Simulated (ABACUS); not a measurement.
SiO2, 9 atoms in the cell. It takes space group R32 (No. 155, trigonal). The conventional cell has a = 7.951 Å, b = 7.951 Å, c = 7.850 Å, α = 90.00°, β = 90.00°, γ = 120.00°. Si (site symmetry 2) has 4 O at 1.61 to 1.62 Å as nearest neighbours. O (site symmetry 2) has 2 Si at 1.61 Å as nearest neighbours. O (site symmetry 2) is surrounded by 2 Si at 1.62 Å. The cell comes from a database or a generator and needn't be the stable form of this composition.

```yaml
Program: ABACUS 3.10.1
Task: relaxation of cell and atoms
Functional: SCAN
Potentials_or_basis: SG15 ONCV 1.2 PBE
Cutoff: 1361 eV
Density_cutoff: 5442 eV
Basis: DZP LCAO (the cutoffs set its grid)
k_mesh: 4 × 4 × 4
Occupations: fermi-dirac, width 0.05 eV
Spin: no spin polarisation
Radial_cutoff_of_the_potentials_pseudo_rcut: 7 bohr
Orbital_files: Si Si_confined-atom_7au_2s2p1d.orb, O O_confined-atom_6au_2s2p1d.orb
Max_steps_of_the_relaxation: 60
Force_threshold: 0.02 eV/Å
Optimiser: cg
Stress_threshold: 0.5 kbar
SCF_threshold_on_the_density: 1e-07
Max_SCF_steps: 100
Eigensolver: genelpa
Mixing: broyden
Mixing_share: 0.7
Symmetry_key: 1
Bands: 29
```

Potentials or basis: SG15 ONCV 1.2 PBE, DZP LCAO (the cutoffs set its grid).

The run is started by

```console
$ OMP_NUM_THREADS=1 mpirun -np 4 abacus > log
```

Hardware: 4 MPI ranks on Intel(R) Xeon(R) Platinum 8488C (Sapphire Rapids) (shared host).

Q: How long does it take, and how much memory?

A: It took 3.3 min on 4 MPI ranks on Intel(R) Xeon(R) Platinum 8488C (Sapphire Rapids), on a shared host, peak memory 0.52 GiB a rank. Counts: scf iterations 117, k points 13, bands 29, basis 117, ion steps 12, ranks 4.
